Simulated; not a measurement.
## Y₂Ti₂O₇: a run for the field gradients

```yaml
crystal:
  lattice:
    - [0.0, 5.0493, 5.0493]
    - [5.0493, 0.0, 5.0493]
    - [5.0493, 5.0493, 0.0]
  atoms:
    - { symbol: "Y", position: [0.125, 0.125, 0.125] }
    - { symbol: "Y", position: [0.625, 0.125, 0.125] }
    - { symbol: "Y", position: [0.125, 0.125, 0.625] }
    - { symbol: "Y", position: [0.125, 0.625, 0.125] }
    - { symbol: Ti, position: [0.625, 0.625, 0.625] }
    - { symbol: Ti, position: [0.125, 0.625, 0.625] }
    - { symbol: Ti, position: [0.625, 0.625, 0.125] }
    - { symbol: Ti, position: [0.625, 0.125, 0.625] }
    - { symbol: O, position: [0.5447607267, 0.9552392733, 0.9552392733] }
    - { symbol: O, position: [0.7052392733, 0.2947607267, 0.7052392733] }
    - { symbol: O, position: [0.9552392733, 0.5447607267, 0.5447607267] }
    - { symbol: O, position: [0.2947607267, 0.7052392733, 0.2947607267] }
    - { symbol: O, position: [0.9552392733, 0.5447607267, 0.9552392733] }
    - { symbol: O, position: [0.7052392733, 0.7052392733, 0.2947607267] }
    - { symbol: O, position: [0.5447607267, 0.9552392733, 0.5447607267] }
    - { symbol: O, position: [0.2947607267, 0.2947607267, 0.7052392733] }
    - { symbol: O, position: [0.7052392733, 0.2947607267, 0.2947607267] }
    - { symbol: O, position: [0.9552392733, 0.9552392733, 0.5447607267] }
    - { symbol: O, position: [0.2947607267, 0.7052392733, 0.7052392733] }
    - { symbol: O, position: [0.5447607267, 0.5447607267, 0.9552392733] }
    - { symbol: O, position: [0.0, 0.0, 0.0] }
    - { symbol: O, position: [0.25, 0.25, 0.25] }
kpoints:
  mp_grid: { grid: [3, 3, 3] }
scf:
  occupations: { method: fermi_dirac, width: 0.3 }
  n_extra_bands: 0
  max_iter: 80
hamiltonian:
  xc: pbe
  pseudopotentials: { kind: paw }
output:
  forces: true
  stress: true
  populations: true
  efg:
    quadrupole_moments_barn: { Ti: 0.247, O: -0.02558 }
    contact_densities: true
```

```sh
dft run input.yaml --threads 1 --pin off --max-ram 3072MiB --backend cpu --events-out ev --progress --plain --runs-dir out
```

Q: Does this calculation finish, and if not, why?

A: The program refused the input. The input holds no extra empty bands under a smearing of 0.3 eV. The program says:

```
Error: inconsistent input (scf.n_extra_bands, scf.occupations.method): n_bands = 88 leaves no empty band above the 88 bands per channel that the deck's 176 electrons occupy, and the occupations search for the Fermi level (a smearing at a finite width, or tetrahedra): a level found among occupied bands alone can fill a metal as an insulator; raise scf.n_extra_bands until at least 89 bands are solved (omitted, it auto-derives to 123) (see scf.n_extra_bands in the input reference)
```

Against a sound input the change was `scf.n_extra_bands`: not typed → 0; `scf.occupations`: {method: fermi_dirac, width: 0.02} → {method: fermi_dirac, width: 0.3}; `scf.max_iter`: not typed → 80.

With the sound settings the run converges and gives V_zz (10²¹ V/m²) Y -12.98 (η 0.00), Ti 4.58 (η 0.00), O9 1.06 (η 0.76), and under 0.004 at the other sites; a site carries the number of its first atom in the input. These hold for the positions as typed, which a relaxation reached. Without spin–orbit coupling (the program notes it for Y) the gradients can shift by some per cent, and by up to a factor of two, as the program warns.
